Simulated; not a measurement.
CaF2 with Sb replacing Ca: Gradients around a point defect

Defect: Sb replacing Ca, cell charge +1, 24 atoms; a supercell of CaF2 (fluorite type, Fm-3m) built from a measured structure from the Crystallography Open Database (COD), with the ions relaxed around the defect (PBE).

Space group Fm-3m (No. 225); a = 10.9240 Å.

```
site  Wyckoff  site symmetry       x       y       z
  Sb       4a           m-3m  0.0000  0.0000  0.0000
 Ca2      24d           m.mm  0.2500  0.2500  0.0000
 Ca8       4b           m-3m  0.5000  0.5000  0.5000
  F9      32f            .3m  0.1226  0.1226  0.1226
 F12      32f            .3m  0.6268  0.3732  0.3732
```

One atom of each set is listed; the run and its k-mesh use a cell of 24 atoms with edges of 7.72, 7.72, 7.72 Å.

Computed with an electronic-structure code: DFT, PBE, plane waves and PAW, scalar-relativistic, 420 eV cutoff, Γ-centred 3×3×3 k-points, Fermi–Dirac smearing 0.01 eV, cell charge +1.

C_Q = eQV_zz/h, which is 24.18 MHz for Q = 1 b and V_zz = 10²¹ V/m²; η = (V_xx − V_yy)/V_zz.

Moments used: Q(121Sb) = -543.0 mb; Q(43Ca) = -40.80 mb. A dash for C_Q marks nuclei without such a moment.

**Question.** List the sites by distance from the defect with their parameters.

**Answer.** The run is not spin-polarised.

| site | atoms alike | distance (Å) | V_zz (10²¹ V/m²) | η | C_Q (MHz) |
| --- | --- | --- | --- | --- | --- |
| Sb | 1 | 0.00 | 0.00 | – | 0 |
| F9 | 8 | 2.32 | 3.72 | 0.00 | – |
| Ca2 | 6 | 3.86 | -0.78 | 0.69 | 0.768 |
| F12 | 8 | 4.52 | 0.10 | 0.00 | – |
| Ca8 | 1 | 5.46 | 0.00 | – | 0 |

In the pure host every site is cubic and has no gradient, so all of these come from the defect and its images.

The impurity has 8 F at 2.32 Å, 12 Ca at 3.86 Å.

The defect repeats with the cell of 24 atoms, so it feels its images. Ca2, F12 and Ca8 lie about as near to a second image as to the first, so V_zz and η there (zeros too) aren't those beside a lone defect. The relaxation keeps the site symmetry m-3m of the start, so the impurity can't leave its site; a start off the site could end lower. A uniform background compensates the cell's charge. The cell keeps the host's lattice, and with the defect in it the PBE pressure is 5 GPa (in a charged cell this depends on the convention for the mean potential).

Run time: the run behind this (24 atoms in its input) took 43 s of wall time on one thread of Arm Neoverse V1. The command was `dft run input.yaml --threads 1 --pin off --max-ram 2560MiB --backend cpu --events-out ev --progress --plain --runs-dir out`. The machine was shared, so the time is rough. The program was a development build.
